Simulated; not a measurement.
## CaCd: one input, then a changed one

Structure from Materials Project entry mp-1073 (possibly hypothetical), not relaxed further. The listed cell was then made from it by scaling, straining or moving an atom.

First run: DFT, PBEsol, PAW with the program's default frozen-core files, scalar-relativistic.

Command: `dft run input.yaml --threads 1 --pin off --max-ram 2048MiB --backend cpu --events-out ev --progress --plain --runs-dir out` The run took 8.4 s on 1 thread of Arm Neoverse V2, on a shared host, peak memory 0.45 GiB.

```yaml
crystal:
  lattice:
    - [3.80926031, -0.0190463016, 0.0]
    - [-0.0190463016, 3.80926031, 0.0]
    - [0.0, 0.0, 3.80926031]
  atoms:
    - { symbol: Ca, position: [0.0, 0.0, 0.0] }
    - { symbol: Cd, position: [0.5, 0.5, 0.5] }
kpoints:
  mp_grid: { grid: [10, 10, 10] }
scf:
  occupations: { method: fermi_dirac, width: 0.05 }
hamiltonian:
  xc: pbesol
  pseudopotentials: { kind: paw }
output:
  forces: true
  stress: true
  eigenvalues: true
  efg: { contact_densities: true }
```

Result: converged; pressure -1.03 GPa; no gap on the k mesh; 6 SCF iterations.

The input is then changed:

```diff
@@ -13,5 +13,5 @@
 hamiltonian:
   xc: pbesol
-  pseudopotentials: { kind: paw }
+  pseudopotentials: { kind: nc }
 output:
   forces: true
```

Question: What does the second run give?

Answer: It was refused before any iteration. The program says:
```
Error: output.efg without hamiltonian.pseudopotentials.kind: paw|paw_fr|all_electron or hamiltonian.pseudopotentials.kind: all_electron — the all-electron EFG reconstruction needs the PAW one-centre densities; drop the efg request, or set kind: paw (paw_fr under spin-orbit coupling) (under a functional that reads the kinetic-energy density, kind: paw is refused in some combinations and carries risks of its own in the rest: see hamiltonian.xc for the refusals and hamiltonian.pseudopotentials.kind for the risks, both in the input reference; kind: paw is refused beside gw.static_remainder)
```
